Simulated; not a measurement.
Runs of the program on LaNiC2. Symmetry: Amm2, No. 38, orthorhombic system. Conventional cell: a = 3.997 Å, b = 4.539 Å, c = 6.119 Å, α = 90.00°, β = 90.00°, γ = 90.00°. Around La (site symmetry mm2) lie 8 C at 2.80 to 2.83 Å and 6 Ni at 3.10 to 3.11 Å. Ni (site symmetry mm2) is surrounded by 4 C at 1.97 to 2.02 Å. Around C (site symmetry m) lie 1 C at 1.36 Å. The cell is a database's computed one.

```tsv
level	gap on the mesh (eV)	pressure (GPa)	moment (μB)	relaxed volume (Å³/atom)
PBEsol+D3(BJ)-ATM	none	0.0	0.00	13.18
PBEsol+D3(BJ)	none	0.0	0.00	(a)
PBEsol	none	0.0	0.00	13.48
PBEsol+D4	none	0.0	0.00	13.28
```

Alike in all rows: task relaxation of cell and atoms; potentials or basis built-in PAW; spin collinear, ferromagnetic start; cell relaxed; k mesh 7 × 7 × 7; cutoff (eV) 420; smearing fermi-dirac 0.05 eV.

Question: Estimate the missing entries.

Answer: (a) 13.12.

Caveats: the plane-wave basis is chosen anew once the cell has moved, so the energies of steps on either side of that aren't comparable; the PAW data sets come from PBE, with cores solved anew for the run's functional, which leaves a small shift of forces and pressure; the starting moments weren't kept; pairwise dispersion overbinds metals, which lowers pressure and volume (some runs).

A k mesh can miss the band edges, and the runs leave out spin-orbit coupling on La.

A gap of «none» marks a metal or a gap under the smearing width.

Time and hardware: 4 timed runs behind this (inputs of 4 atoms) took 2.6 to 2.7 min of wall time each, on 2 threads of Arm Neoverse V1. Of these: PBEsol cell relaxation, 2.6 min; PBEsol+D3(BJ) cell relaxation, 2.7 min; PBEsol+D4 cell relaxation, 2.7 min. Each time covers all that its run computed. The hosts were shared, so the times are rough. The program was a development build.
